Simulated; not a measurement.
**InSb: how the settings move a single-point run**

How sensitive is a single-point run of InSb to its settings? A reference run comes first, then one run with altered input.

Computed with an electronic-structure code (reference: DFT, PBE, all-electron LAPW, scalar-relativistic, unless a step's input says otherwise).

**1. The starting structure**

Symmetry: F-43m, No. 216, cubic system. Conventional cell: a = 6.605 Å, b = 6.605 Å, c = 6.605 Å, α = 90.00°, β = 90.00°, γ = 90.00°. In (site symmetry -43m) is surrounded by 4 Sb at 2.86 Å. Sb (site symmetry -43m) is surrounded by 4 In at 2.86 Å.

Coordinates:

```cif
data_structure
_symmetry_space_group_name_H-M 'P 1'
_symmetry_Int_Tables_number 1
_cell_length_a 4.6706
_cell_length_b 4.6706
_cell_length_c 4.6706
_cell_angle_alpha 60.000
_cell_angle_beta 60.000
_cell_angle_gamma 60.000
_cell_volume 72.05
loop_
_atom_site_label
_atom_site_type_symbol
_atom_site_fract_x
_atom_site_fract_y
_atom_site_fract_z
_atom_site_occupancy
In1 In 0.00000 0.00000 0.00000 1
Sb1 Sb 0.75000 0.75000 0.75000 1
```

**2. Reference**

Input file input.yaml:

```yaml
crystal:
  lattice:
    - [0.0, 3.3026278931, 3.3026278931]
    - [3.3026278931, 0.0, 3.3026278931]
    - [3.3026278931, 3.3026278931, 0.0]
  atoms:
    - { symbol: In, position: [0.0, 0.0, 0.0] }
    - { symbol: Sb, position: [0.75, 0.75, 0.75] }
kpoints:
  mp_grid: { grid: [10, 10, 10] }
scf:
  occupations: { method: fermi_dirac, width: 0.03 }
hamiltonian:
  xc: pbe
  pseudopotentials: { kind: all_electron, lapw: { basis_error: 0.00025 } }
output:
  forces: true
  stress: true
  eigenvalues: true
```

Run with:

```sh
dft run input.yaml --threads 1 --pin off --max-ram 2048MiB --backend cpu --events-out ev --progress --plain --runs-dir out
```

**3. Changing settings: xc pbesol, accuracy high**

input.yaml: that of step 2 with these lines changed.

```diff
@@ -13,3 +13,3 @@
 hamiltonian:
-  xc: pbe
+  xc: pbesol
   pseudopotentials: { kind: all_electron, lapw: { basis_error: 0.00025 } }
@@ -19 +19,2 @@
   eigenvalues: true
+accuracy: high
```

What does the calculation give? Wanted: for each run, ending; energy change; pressure; gap; force.

**Answer**, as computed:

```
                        run     ending   energy change  pressure (GPa)  gap (eV)  force (eV/Å)  cycles  time
                  reference  converged               -             0.5      0.00          0.00       6  20 s
1: xc pbesol, accuracy high  converged  not comparable            -1.5      0.00          0.00       7  22 s
```

Residual by cycle in the longest SCF loop of each run; runs are numbered as in the table. The quantity is the density residual dr2, in eV.

```
cycle  reference    run 1
    1      0.389    0.349
    2     0.0457   0.0402
    3    0.00915  0.00763
    4     8.7e-5   5.9e-5
    5     5.0e-6   3.0e-6
    6     7.9e-8   8.4e-8
    7          -   1.6e-8
```

**Reading.** After a change of functional the difference of the totals has no physical meaning; the pressure goes from 0.5 to -1.5 GPa. The accuracy level changed too. Semilocal functionals close small gaps, so the missing gap need not be the real solid's.

**Sources of the measured values.**

InSb, zinc-blende phase: phonons, dielectric constant, electron masses and a core level

Raman scattering from bulk crystals puts the zone-centre TO mode at 180 cm⁻¹ [1] and, at room temperature in (110) backscattering, at 179.6 cm⁻¹ [2]. The LO mode lies at 190.0 cm⁻¹ in (001) backscattering [2]. A buffer layer beneath an α-Sn film gives 187 cm⁻¹ for LO [3], but this is a weak shoulder on the α-Sn peak, so the bulk line is the better reference. Thermal expansion and anharmonicity leave the room-temperature frequencies a few cm⁻¹ below those of a static harmonic lattice.

THz reflectivity of a nominally undoped bulk crystal, fitted with a Drude–Lorentz model, gives TO at 5.3 THz, LO at 5.7 THz and ε∞ = 15.8 [6]. The fitted phonon damping of 0.6 THz exceeds the LO–TO splitting [6], so the Raman lines are a sharper test of the splitting.

THz-pump, THz-probe absorption in nominally undoped InSb shows a peak at 1.2 THz after intense THz excitation, seen at 80 K [4]; a later paper describes the same feature [5] and should not be counted as independent confirmation. It is tentatively assigned to a two-phonon difference process, LO minus LA at the zone boundary [4, 5], and is not a single-phonon frequency.

Cyclotron resonance gives a band-edge electron mass of 0.013 mₑ in earlier microwave work quoted in [8]. Photoexcited electrons in a 6.5 μm layer on GaAs give about 0.0149 mₑ at 4 K, which the authors find consistent with the earlier result within experimental error [8]. In a doped 30 nm quantum well the mass is 0.025 mₑ at 4.2 K [7].

Magnetotransport in another doped 30 nm well gives 0.022 ± 0.002 mₑ [9]. Confinement and the strongly nonparabolic conduction band raise both well masses above the bulk band-edge value.

X-ray photoemission places the In 3d level (presumably the 3d5/2 component) of an InSb(100) substrate under an oxide film at 444.0 eV [10].

Sources

[1] "Mapping of Electronic Band Gap along the Axis of Single InAs/InSbxAs1-x Heterostructured Nanowire" (2016, arXiv:1607.06570)
[2] "Raman study of lattice vibrations in type II superlattice InAs/InAs1-xSbx" (2017, arXiv:1704.04770)
[3] "Controlling structural phases of Sn through lattice engineering" (2024, arXiv:2407.17609)
[4] "Impact ionization in InSb probed by THz-pump THz-probe spectroscopy" (2008, arXiv:0812.4754)
[5] "THz-pump -- THz-probe spectroscopy of semiconductors at high field strengths" (2009, arXiv:0904.2516)
[6] "2D THz spectroscopic investigation of ballistic conduction-band electron dynamics in InSb" (2019, arXiv:1901.00691)
[7] "Cyclotron-resonance-assisted photon drag effect in InSb/InAlSb quantum wells excited by terahertz radiation" (2013, arXiv:1312.0726)
[8] "Hot electron cooling in InSb probed by ultrafast time-resolved terahertz cyclotron resonance" (2021, arXiv:2109.05241)
[9] "Ballistic superconductivity and tunable π–junctions in InSb quantum wells" (2019, doi:10.1038/s41467-019-11742-4)
[10] "Electrical properties and thermal stability in stack structure of HfO2/Al2O3/InSb by atomic layer deposition" (2017, doi:10.1038/s41598-017-09623-1)

Run times: of two timed runs behind this (inputs of 2 atoms), the shorter took 20 s of wall time and the longer 22 s, on one thread of Intel Xeon Platinum 8488C (Sapphire Rapids). The hosts were shared, so the times are rough. The program was a development build.
